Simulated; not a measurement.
# TaRu: what symmetry allows forces and stress to be

```yaml
crystal:
  lattice:
    - [3.05300, 0.00000, 0.00000]
    - [0.00000, 3.05300, 0.00000]
    - [0.00000, 0.00000, 3.38900]
  atoms:
    - { symbol: Ta, position: [0.50000, 0.50000, 0.50000] }
    - { symbol: Ru, position: [0.00000, 0.04913, 0.00000] }
```

All numbers below come from DFT PBEsol, scalar-relativistic, plane waves, PAW.

Settings: cutoff 420 eV, Γ-centred mesh 12×12×12 on the computed 2-atom cell, Gaussian smearing of 0.10 eV; no spin polarisation.

This distorted cell has space group Pmm2, with 4 operations.

**Question.** Without a calculation: in which directions can each atom feel a force?

**Answer.** A force must be left unchanged by every operation that keeps its atom in place, so it lies in the space that those operations leave fixed. Atoms that the group maps onto each other feel forces of one size.
| atom | site symmetry | operations at the site | equivalent to atom | allowed force (Cartesian) |
| --- | --- | --- | --- | --- |
| Ta1 | mm2 | 4 | 1 | along (0.00, 1.00, 0.00) |
| Ru2 | mm2 | 4 | 2 | along (0.00, 1.00, 0.00) |

That leaves 2 independent force components of 6, tied by 1 condition that the forces sum to zero, so 1 remains. A relaxation in this cell that keeps the symmetry moves the atoms in these directions alone.

**Question.** And the stress tensor?

**Answer.** It must be invariant under the point group, which leaves 3 independent components: yz, xz, xy vanish.

**Question.** Do the computed values obey this?

**Answer.** Yes. Forces (eV/Å):
```
Ta1  0.000  0.730  0.000
Ru2  0.000 -0.730  0.000
```

Stress (GPa, compression positive, xx yy zz yz xz xy): -3.53 -4.80 -2.23 0.00 0.00 0.00. The program imposes the same operations on density, forces and stress, so this confirms the analysis and is no independent test of the calculation.

Spin–orbit coupling is left out, which can shift energies with elements as heavy as these.

The PBEsol single point behind this (2 atoms in its input) took 20 s of wall time on one thread (processor not recorded). The command was `dft run input.yaml --threads 1 --pin off --max-ram 1331MiB --backend cpu --events-out ev --progress --plain --runs-dir out`. The program was a development build.
